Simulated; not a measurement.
## Ti4AlN3: input, output and frames of a trajectory

Level of theory: DFT PBE, scalar-relativistic, plane waves, PAW. The runs took a 420 eV cutoff, a shifted (0.5, 0.5, 0.0 steps) 6×6×1 mesh and Fermi–Dirac smearing (0.1 eV). The mesh is coarse. No spin polarisation.

16 atoms, starting at 1.06 times the perfect crystal's volume (space group P6_3/mmc); Langevin thermostat at 1200 K (friction 0.02 fs⁻¹), fixed cell; 56 steps of 2 fs. The run is short and not equilibrated. The crystal has no gap, and so coarse a mesh can leave errors of tens of meV/atom and of a GPa or more.

The calculation finished and met its thresholds.

The run took 12 min on 4 threads of Intel(R) Xeon(R) Processor @ 2.50GHz (Skylake/Cascade Lake), on a shared host, peak memory 0.91 GiB.

Command:
```bash
dft run input.yaml --threads 4 --pin off --max-ram 9216MiB --backend cpu --events-out ev --progress --plain --runs-dir out
```

Input:
```yaml
crystal:
  lattice:
    - [3.0516854655, 0.0, 0.0]
    - [-1.5258427327, 2.6428371375, 0.0]
    - [0.0, 0.0, 23.9251453604]
  atoms:
    - { symbol: Ti, position: [0.0219982749, 0.0729198683, 0.1624650218] }
    - { symbol: Ti, position: [-0.0419754732, -0.0506595588, 0.6553409004] }
    - { symbol: Ti, position: [0.0444080531, 0.0497200838, 0.3525741186] }
    - { symbol: Ti, position: [-0.0539948985, -0.0564436619, 0.8612161775] }
    - { symbol: Ti, position: [0.4171990186, 0.7173165677, 0.0621866295] }
    - { symbol: Ti, position: [0.6537372294, 0.3115416491, 0.5587774562] }
    - { symbol: Ti, position: [0.4401434985, 0.6251877395, 0.4562972964] }
    - { symbol: Ti, position: [0.7517777921, 0.4404258781, 0.9642090682] }
    - { symbol: Al, position: [0.2817110349, 0.6135344961, 0.2588236325] }
    - { symbol: Al, position: [0.5383909761, 0.3871792132, 0.7618194813] }
    - { symbol: "N", position: [0.0778133917, 0.0859256758, 0.0114463529] }
    - { symbol: "N", position: [0.0658098832, 0.0020967917, 0.5106869263] }
    - { symbol: "N", position: [0.7002587732, 0.394078364, 0.1113825218] }
    - { symbol: "N", position: [0.2892506018, 0.6253056306, 0.6060126166] }
    - { symbol: "N", position: [0.747421878, 0.3372297015, 0.4078694338] }
    - { symbol: "N", position: [0.2783875886, 0.5719604064, 0.9032531765] }
basis:
  ecutwfc: 420
kpoints:
  mp_grid: { grid: [6, 6, 1], shift: [0.5, 0.5, 0.0] }
hamiltonian:
  xc: pbe
scf:
  occupations: { method: fermi_dirac, width: 0.1034 }
  lower_state_search: "off"
  convergence: { dr2_threshold: 1.0e-07 }
output:
  forces: true
  stress: true
md:
  timestep: 2.0
  n_steps: 56
  ensemble: nvt_langevin
  temperature: 1200.0
  initial_velocities: maxwell_boltzmann
  seed: 61476
  friction: 0.02
```

Output (its end):
```
...
md step    56: t =   112.00 fs T =  1071.8 K  F+E_penalty+E_count = -23397.70955239 eV  E_kin = 2.216683 eV  P_inst = -4.0440 GPa (9 SCF iters)
SCF converged after 9 iterations
Free energy (F): -23397.709552 eV
Harris-Foulkes:  -23397.709552 eV  (|F-HF|=3.01e-8)
Internal energy: -23397.476369 eV  (E = F + TS)
E sigma→0 (E₀):  -23397.592961 eV
Entropy (-TS):   -0.233183 eV (-14.574 meV/atom)
Fermi energy:    13.659638 eV
--- Per-component energies (eV) ---
  E_band       = -1140.148386
  E_kinetic    = 3016.153942
  E_local      = -13742.868115  (includes V_loc(G=0)·N_el)
  E_nonlocal   = 347.240971
  E_hartree    = 6112.530246
  E_xc         = -1228.187045
  E_vxc        = -1503.721792  (∫ρ·V_xc dr)
  E_paw        = -10074.613212  (= ΣΔE_a)
  E_vpaw       = -1482.024991  (= ΣTr[D̂ρ^β])
  E_aug_tail   = 0.001508  (compensation charges beyond the density's cutoff)
  E_ewald      = -7827.734664
  E_smearing   = -0.233183  (= −TS)
  E_closure    = -0.000000  (closes the sum)
  Σ components = -23397.709552   (vs F -23397.709552, Δ=0.00e0)
--- Forces (eV/Å), atoms counted from 1 ---
  atom   1  Ti    -0.22048452     1.48770574     0.09853833
  atom   2  Ti     1.02660902     0.40678823    -0.22530203
  atom   3  Ti     0.18810391    -0.66868582     0.22839202
  atom   4  Ti     0.40719337     0.19143990    -1.28748294
  atom   5  Ti    -0.70415134     0.24973045     1.94122042
  atom   6  Ti     0.59531304    -0.10091758     1.24831755
  atom   7  Ti    -0.17106046    -0.72765873    -0.14754640
  atom   8  Ti     0.15424892     1.67818679     0.83229461
  atom   9  Al     0.02067649     0.01770776     0.29850619
  atom  10  Al    -0.88247350     0.55755193     0.15484133
  atom  11  N      0.70591260    -1.22049857    -0.57379932
  atom  12  N      1.11296103     1.35702589    -0.85831139
  atom  13  N      0.44235256    -0.92320389    -1.81772950
  atom  14  N     -1.19632332    -1.24384594    -0.57375583
  atom  15  N     -1.02916664     0.72381801     0.21159316
  atom  16  N     -0.44971027    -1.78514609     0.47019843
  max |Σ_I F_I| component: 2.54e-5 eV/Å
--- Stress (GPa, compression-positive) ---
       -5.818650       0.439791       0.762822
        0.439791      -5.496291       2.449967
        0.762821       2.449967      -4.498175
  P = ⅓ Tr σ = -5.2710 GPa (-52.710 kbar)
--- MD trajectory: 56 steps, t = 0.0 → 112.0 fs ---
  final state: T = 1071.8 K   F+E_penalty+E_count = -23397.70955239 eV   E_kin = 2.216683 eV
```

Frames along the run (Å, eV/Å; dE is the potential energy from the first frame):

```xyz
16
Lattice="3.052 0.000 0.000 -1.526 2.643 0.000 0.000 0.000 23.925" Properties=species:S:1:pos:R:3:forces:R:3 pbc="T T T" time_fs=0.00 dE_eV=0.0000 T_K=1125
Ti   -0.044    0.193    3.887    0.267   -0.509   -0.603
Ti   -0.051   -0.134   15.679   -0.139    0.294    0.367
Ti    0.060    0.131    8.435    0.643   -0.802    1.121
Ti   -0.079   -0.149   20.605    0.256   -0.465   -0.764
Ti    0.179    1.896    1.488   -1.214    0.758    0.493
Ti    1.520    0.823   13.369    0.861    0.159    0.871
Ti    0.389    1.652   10.917   -1.285    0.933   -0.117
Ti    1.622    1.164   23.069   -0.419   -1.100   -1.127
Al   -0.076    1.621    6.192    0.126    0.826   -0.161
Al    1.052    1.023   18.227    0.259   -0.320   -0.538
N     0.106    0.227    0.274    0.014   -0.621   -0.036
N     0.198    0.006   12.218   -1.212   -1.026   -1.824
N     1.536    1.041    2.665    0.810   -0.170    1.198
N    -0.071    1.653   14.499    0.918    0.345    1.599
N     1.766    0.891    9.758   -0.050   -0.171   -1.189
N    -0.023    1.512   21.610    0.167    1.870    0.710
16
Lattice="3.052 0.000 0.000 -1.526 2.643 0.000 0.000 0.000 23.925" Properties=species:S:1:pos:R:3:forces:R:3 pbc="T T T" time_fs=10.00 dE_eV=0.0052 T_K=840
Ti    0.012    0.204    3.934    0.169   -0.730   -1.288
Ti   -0.041   -0.205   15.704   -0.028    1.412    0.763
Ti    0.023    0.101    8.403    0.822   -0.645    1.088
Ti   -0.045   -0.109   20.561    0.015   -0.091    0.649
Ti    0.199    1.830    1.446   -0.917    1.449    2.309
Ti    1.525    0.824   13.383    0.547    0.534    0.031
Ti    0.321    1.671   10.829   -0.980    0.870    0.925
Ti    1.599    1.231   23.070   -0.368   -1.528   -1.167
Al   -0.085    1.594    6.190    0.136    0.990   -0.075
Al    1.058    1.090   18.246    0.197   -0.434   -0.531
N     0.127    0.245    0.296   -0.215   -1.200   -0.401
N     0.170   -0.042   12.173   -0.730   -0.182   -1.145
N     1.590    1.016    2.697    0.432   -0.013    0.792
N    -0.048    1.761   14.563    0.513   -1.543    0.514
N     1.740    0.932    9.699   -0.308   -0.623   -1.235
N    -0.031    1.600   21.771    0.713    1.734   -1.228
16
Lattice="3.052 0.000 0.000 -1.526 2.643 0.000 0.000 0.000 23.925" Properties=species:S:1:pos:R:3:forces:R:3 pbc="T T T" time_fs=18.00 dE_eV=-0.1973 T_K=896
Ti    0.045    0.195    3.960    0.362   -0.732   -1.194
Ti   -0.037   -0.220   15.740    0.452    1.647    0.713
Ti    0.014    0.059    8.392    0.753   -0.374    0.842
Ti   -0.018   -0.094   20.539   -0.097    0.374    1.058
Ti    0.193    1.805    1.438   -0.549    1.384    2.957
Ti    1.526    0.800   13.418    0.338    0.577   -1.003
Ti    0.263    1.698   10.774   -0.886    0.469    1.050
Ti    1.561    1.243   23.047   -0.117   -1.788   -1.069
Al   -0.103    1.624    6.209    0.223    0.805   -0.173
Al    1.071    1.129   18.242    0.162   -0.516   -0.451
N     0.115    0.222    0.294   -0.157   -0.897   -0.166
N     0.102   -0.126   12.122    0.044    0.591   -0.310
N     1.663    1.003    2.784   -0.361    0.101   -0.147
N     0.014    1.783   14.591   -0.427   -2.147    0.279
N     1.700    0.934    9.611   -0.429   -0.739   -0.595
N    -0.025    1.740   21.841    0.690    1.245   -1.793
16
Lattice="3.052 0.000 0.000 -1.526 2.643 0.000 0.000 0.000 23.925" Properties=species:S:1:pos:R:3:forces:R:3 pbc="T T T" time_fs=28.00 dE_eV=-0.5273 T_K=904
Ti    0.069    0.200    3.956    0.660   -1.059   -0.540
Ti   -0.036   -0.220   15.785    1.175    1.417    0.484
Ti    0.038    0.024    8.378    0.167   -0.280    0.344
Ti    0.002   -0.062   20.530    0.180    0.977    0.780
Ti    0.192    1.792    1.487   -0.593    0.485    1.671
Ti    1.505    0.747   13.432    0.638    0.328   -1.148
Ti    0.179    1.736   10.749   -0.939   -0.294    0.234
Ti    1.515    1.192   23.004    0.564   -1.272   -1.282
Al   -0.104    1.697    6.195    0.334    0.449   -0.137
Al    1.082    1.129   18.243    0.224   -0.466   -0.393
N     0.042    0.135    0.245    0.482    0.578    0.884
N     0.005   -0.196   12.064    0.705    0.925    0.480
N     1.712    0.960    2.846   -0.976    0.573   -0.934
N     0.110    1.721   14.642   -1.902   -1.669   -0.172
N     1.618    0.882    9.489   -0.055   -0.124    0.649
N     0.050    1.954   21.807   -0.664   -0.569   -0.920
16
Lattice="3.052 0.000 0.000 -1.526 2.643 0.000 0.000 0.000 23.925" Properties=species:S:1:pos:R:3:forces:R:3 pbc="T T T" time_fs=38.00 dE_eV=-0.4395 T_K=1078
Ti    0.106    0.167    3.955    0.033   -0.550   -0.467
Ti   -0.010   -0.196   15.799    0.804    0.662    0.513
Ti    0.068   -0.006    8.341   -0.705   -0.467    0.800
Ti    0.036   -0.050   20.547    0.184    1.946   -0.775
Ti    0.188    1.790    1.581   -0.636    0.570   -0.218
Ti    1.483    0.695   13.435    0.604    0.232   -0.551
Ti    0.092    1.767   10.777   -0.598   -0.729   -0.192
Ti    1.472    1.155   22.941    0.646    0.376    0.498
Al   -0.132    1.768    6.226    0.528    0.018   -0.824
Al    1.149    1.134   18.243    0.222   -0.491   -0.326
N     0.040    0.140    0.254    0.249    0.400    0.553
N    -0.029   -0.123   12.098    0.513    0.214    0.042
N     1.667    0.984    2.789   -0.125    0.053    0.133
N     0.093    1.609   14.722   -1.526   -0.327   -0.763
N     1.540    0.788    9.417    0.566    1.005    1.421
N     0.068    2.178   21.730   -0.759   -2.913    0.154
16
Lattice="3.052 0.000 0.000 -1.526 2.643 0.000 0.000 0.000 23.925" Properties=species:S:1:pos:R:3:forces:R:3 pbc="T T T" time_fs=46.00 dE_eV=-0.2739 T_K=790
Ti    0.163    0.118    3.926   -0.899   -0.327    0.087
Ti    0.040   -0.176   15.822   -0.514   -0.130    0.736
Ti    0.074   -0.026    8.323   -0.794   -0.344    1.081
Ti    0.073   -0.018   20.563   -0.124    2.184   -1.451
Ti    0.165    1.807    1.639   -0.833    0.476   -1.549
Ti    1.483    0.669   13.438   -0.075    0.360    0.088
Ti    0.022    1.781   10.795   -0.269   -0.642   -0.153
Ti    1.443    1.128   22.894    0.891    0.810    1.687
Al   -0.139    1.795    6.198    0.635   -0.203   -0.758
Al    1.198    1.118   18.267    0.248   -0.421   -0.376
N     0.090    0.157    0.293   -0.212   -0.016   -0.002
N    -0.050   -0.037   12.143    0.358   -0.518   -0.545
N     1.595    0.962    2.780    1.249    0.115    0.437
N    -0.044    1.524   14.785    0.482    0.791   -1.301
N     1.528    0.770    9.416    0.468    1.156    1.316
N     0.078    2.183   21.683   -0.613   -3.291    0.704
16
Lattice="3.052 0.000 0.000 -1.526 2.643 0.000 0.000 0.000 23.925" Properties=species:S:1:pos:R:3:forces:R:3 pbc="T T T" time_fs=56.00 dE_eV=-0.2604 T_K=945
Ti    0.240    0.072    3.909   -2.004   -0.436    0.390
Ti    0.075   -0.155   15.899   -1.283    0.053   -0.113
Ti    0.114   -0.057    8.321   -1.131   -0.195    0.921
Ti    0.111    0.042   20.559   -0.213    1.087   -0.433
Ti    0.114    1.800    1.671   -0.562    0.244   -2.155
Ti    1.459    0.655   13.415   -0.384    0.465    0.558
Ti   -0.031    1.771   10.793   -0.028   -0.325   -0.074
Ti    1.424    1.134   22.908    1.635   -0.325    0.994
Al   -0.159    1.757    6.117    0.761   -0.298    0.055
Al    1.260    1.058   18.297    0.369   -0.257   -0.456
N     0.148    0.165    0.310   -0.735   -0.327    0.001
N    -0.023    0.058   12.151   -0.286   -1.268   -0.899
N     1.557    0.905    2.774    2.236    0.707    0.380
N    -0.201    1.508   14.733    1.941    0.834   -0.470
N     1.494    0.769    9.455    0.836    1.057    0.833
N     0.105    2.006   21.680   -1.152   -1.017    0.467
16
Lattice="3.052 0.000 0.000 -1.526 2.643 0.000 0.000 0.000 23.925" Properties=species:S:1:pos:R:3:forces:R:3 pbc="T T T" time_fs=66.00 dE_eV=-0.1987 T_K=895
Ti    0.245    0.051    3.925   -1.188   -0.097   -0.207
Ti    0.086   -0.155   15.993   -1.203    0.304   -1.214
Ti    0.167   -0.079    8.366   -1.411   -0.128    0.608
Ti    0.124    0.103   20.534   -0.552   -0.585    0.646
Ti    0.070    1.813    1.674    0.564    0.089   -1.755
Ti    1.453    0.627   13.421   -0.771    0.201    0.079
Ti   -0.083    1.781   10.807    0.209   -0.437    0.135
Ti    1.421    1.138   22.957    1.641   -1.197    0.105
Al   -0.160    1.724    6.088    0.801   -0.281    0.661
Al    1.363    0.972   18.303    0.430   -0.162   -0.336
N     0.166    0.112    0.278   -0.975    0.007    0.871
N    -0.018    0.055   12.093   -0.578   -1.151   -0.080
N     1.661    0.916    2.797    0.292    0.274    0.269
N    -0.288    1.517   14.638    2.358    0.665    0.747
N     1.479    0.770    9.557    1.020    1.144   -0.024
N     0.044    1.807   21.742   -0.639    1.357   -0.504
16
Lattice="3.052 0.000 0.000 -1.526 2.643 0.000 0.000 0.000 23.925" Properties=species:S:1:pos:R:3:forces:R:3 pbc="T T T" time_fs=74.00 dE_eV=0.1379 T_K=1016
Ti    0.218    0.035    3.949    0.045    0.073   -0.861
Ti    0.086   -0.166   16.053   -0.936    0.500   -1.868
Ti    0.200   -0.115    8.403   -1.560    0.181    0.383
Ti    0.133    0.134   20.517   -0.721   -1.012    1.158
Ti    0.057    1.831    1.669    1.623    0.250   -1.950
Ti    1.411    0.599   13.458   -0.615    0.554   -0.732
Ti   -0.098    1.786   10.837    0.141   -0.625   -0.100
Ti    1.430    1.110   23.017    0.934   -1.162   -0.830
Al   -0.149    1.707    6.069    0.830   -0.247    1.095
Al    1.461    0.905   18.288    0.351   -0.100   -0.070
N     0.110    0.091    0.269   -0.650    0.165    1.312
N    -0.053   -0.036   12.019   -0.393   -0.256    1.375
N     1.810    0.920    2.771   -2.301   -0.178    1.106
N    -0.252    1.577   14.565    1.785   -0.311    1.416
N     1.450    0.808    9.638    1.212    0.559   -0.675
N    -0.023    1.746   21.790    0.253    1.609   -0.760
16
Lattice="3.052 0.000 0.000 -1.526 2.643 0.000 0.000 0.000 23.925" Properties=species:S:1:pos:R:3:forces:R:3 pbc="T T T" time_fs=84.00 dE_eV=0.1615 T_K=1246
Ti    0.196   -0.002    3.974    0.615   -0.051   -0.464
Ti    0.069   -0.164   16.072   -0.371    0.518   -2.175
Ti    0.207   -0.146    8.468   -1.183    0.526    0.491
Ti    0.144    0.154   20.536   -0.937   -0.818    1.260
Ti    0.049    1.853    1.659    1.362   -0.086   -1.600
Ti    1.324    0.592   13.452    0.343    1.265   -0.649
Ti   -0.103    1.767   10.893    0.492   -0.851   -0.977
Ti    1.448    1.042   23.040   -0.179   -0.867   -0.528
Al   -0.084    1.695    6.156    0.697   -0.171    0.606
Al    1.631    0.789   18.282   -0.058    0.123    0.059
N    -0.018    0.058    0.359    0.519    0.322    0.084
N    -0.074   -0.168   11.996   -0.252    0.846    2.474
N     1.877    0.879    2.783   -3.106    0.136    1.477
N    -0.132    1.658   14.546    0.381   -1.479    1.781
N     1.514    0.837    9.710    0.401   -0.408   -1.142
N    -0.098    1.788   21.829    1.275    0.996   -0.697
16
Lattice="3.052 0.000 0.000 -1.526 2.643 0.000 0.000 0.000 23.925" Properties=species:S:1:pos:R:3:forces:R:3 pbc="T T T" time_fs=94.00 dE_eV=-0.2019 T_K=1467
Ti    0.159   -0.099    3.982    0.376    0.543    0.104
Ti    0.031   -0.175   16.043    0.315    0.454   -2.163
Ti    0.176   -0.138    8.498   -0.509    0.226    1.203
Ti    0.155    0.206   20.597   -0.858   -0.679    0.592
Ti    0.086    1.889    1.599   -0.061   -0.633    0.449
Ti    1.278    0.612   13.434    0.764    0.893    0.031
Ti   -0.094    1.736   10.941    0.437   -1.023   -1.043
Ti    1.485    1.010   23.031   -0.413   -0.137   -0.292
Al   -0.043    1.707    6.274    0.599   -0.223   -0.205
Al    1.792    0.668   18.264   -0.586    0.379    0.234
N    -0.074    0.129    0.379    1.229   -0.095   -0.489
N    -0.148   -0.301   12.117    0.819    1.566    1.502
N     1.789    0.859    2.875   -1.645    0.275   -0.144
N    -0.012    1.706   14.586   -0.664   -1.668    1.888
N     1.648    0.784    9.750   -1.092   -0.251   -1.331
N    -0.065    1.876   21.818    1.289    0.374   -0.338
16
Lattice="3.052 0.000 0.000 -1.526 2.643 0.000 0.000 0.000 23.925" Properties=species:S:1:pos:R:3:forces:R:3 pbc="T T T" time_fs=102.00 dE_eV=-0.2038 T_K=1259
Ti    0.134   -0.173    3.998   -0.138    1.513    0.550
Ti   -0.011   -0.169   15.985    0.835    0.535   -1.453
Ti    0.123   -0.098    8.511   -0.072   -0.415    1.168
Ti    0.148    0.235   20.643   -0.433   -0.439   -0.006
Ti    0.142    1.906    1.531   -0.940   -0.314    1.642
Ti    1.273    0.647   13.435    0.794    0.145    0.980
Ti   -0.061    1.697   10.960    0.183   -1.122   -0.714
Ti    1.532    0.996   22.992   -0.288    0.752    0.001
Al    0.005    1.694    6.300    0.352   -0.139   -0.235
Al    1.850    0.580   18.268   -0.777    0.509    0.189
N    -0.082    0.190    0.332    1.699   -0.494   -0.217
N    -0.163   -0.340   12.261    0.935    1.871   -0.434
N     1.670    0.883    2.966   -0.245   -0.871   -1.723
N     0.059    1.756   14.693   -1.173   -1.738    1.209
N     1.667    0.713    9.730   -1.174    0.694   -0.561
N     0.037    1.963   21.801    0.443   -0.486   -0.397
16
Lattice="3.052 0.000 0.000 -1.526 2.643 0.000 0.000 0.000 23.925" Properties=species:S:1:pos:R:3:forces:R:3 pbc="T T T" time_fs=112.00 dE_eV=-0.1537 T_K=1072
Ti    0.072   -0.212    4.014   -0.220    1.488    0.099
Ti   -0.048   -0.122   15.917    1.027    0.407   -0.225
Ti    0.071   -0.074    8.542    0.188   -0.669    0.228
Ti    0.123    0.231   20.685    0.407    0.191   -1.287
Ti    0.168    1.946    1.440   -0.704    0.250    1.941
Ti    1.303    0.676   13.447    0.595   -0.101    1.248
Ti   -0.003    1.651   10.929   -0.171   -0.728   -0.148
Ti    1.599    0.986   22.928    0.154    1.678    0.832
Al    0.064    1.631    6.251    0.021    0.018    0.299
Al    1.909    0.539   18.269   -0.882    0.558    0.155
N     0.050    0.263    0.316    0.706   -1.220   -0.574
N    -0.204   -0.289   12.308    1.113    1.357   -0.858
N     1.552    0.861    2.979    0.442   -0.923   -1.818
N     0.037    1.728   14.843   -1.196   -1.244   -0.574
N     1.642    0.717    9.681   -1.029    0.724    0.212
N     0.142    2.049   21.702   -0.450   -1.785    0.470
```